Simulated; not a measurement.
# TiS2 under changes of volume

One of the cells (19.139 Å³/atom); the others are scaled copies at fixed shape and fractional positions:

```
Ti S
1.0
     3.41200    0.00000    0.00000
    -1.70600    2.95488    0.00000
     0.00000    0.00000    5.69500
Ti S
1 2
Direct
  0.00000 0.00000 0.00000
  0.66667 0.33333 0.75000
  0.33333 0.66667 0.25000
```

* Program: an electronic-structure code
* Functional: PBE
* Potentials or basis: all-electron LAPW, scalar-relativistic
* Cutoff: 251 eV (chosen from the basis error)
* Basis error allowed: 0.001 eV/atom
* k mesh: 9 × 9 × 5
* Occupations: fermi-dirac, width 0.05 eV
* Spin: no spin polarisation

```csv
volume (Å³/atom),energy over the lowest point (meV/atom),pressure (GPa),largest force (eV/Å)
17.991,26.07,7.2,0.606
18.374,11.89,4.7,0.341
18.756,3.38,2.4,0.096
19.139,0.00,0.4,0.132
19.522,1.26,-1.5,0.344
19.905,6.74,-3.1,0.540
20.287,?,?,?
```

Task: What does the run at 20.287 Å³/atom give?

Result: Energy over the lowest point 16.00 meV/atom; pressure -4.6 GPa; largest force 0.722 eV/Å.

Worked out: A Birch-Murnaghan fit of order 3 (a polynomial in V^(-2/3)) to the other rows has its minimum at 19.22 Å³/atom with B0 = V·E''(V) = 96 GPa and B' = 3.9 at fixed shape and positions, which overstates the stiffness. It gives 16.02 meV/atom at 20.287 Å³/atom, against the run's 16.00, and -dE/dV = -4.6 GPa, against -4.6.

Energies are extrapolated to zero smearing.

Caveats: this functional lacks dispersion, which binds the layers, so the pressure and a relaxed spacing across them are unreliable (some runs).

Run times: 7 timed runs behind this (PBE single point; inputs of 3 atoms) needed 7.5 to 9.7 s of wall time each (median 8.2 s), on 2 threads of AMD EPYC 7R13 (Zen 3). Launch command: `dft run input.yaml --threads 2 --pin off --max-ram 5120MiB --backend cpu --events-out ev --progress --plain --runs-dir out`. The hosts were shared, so the times are rough. The program was a development build.
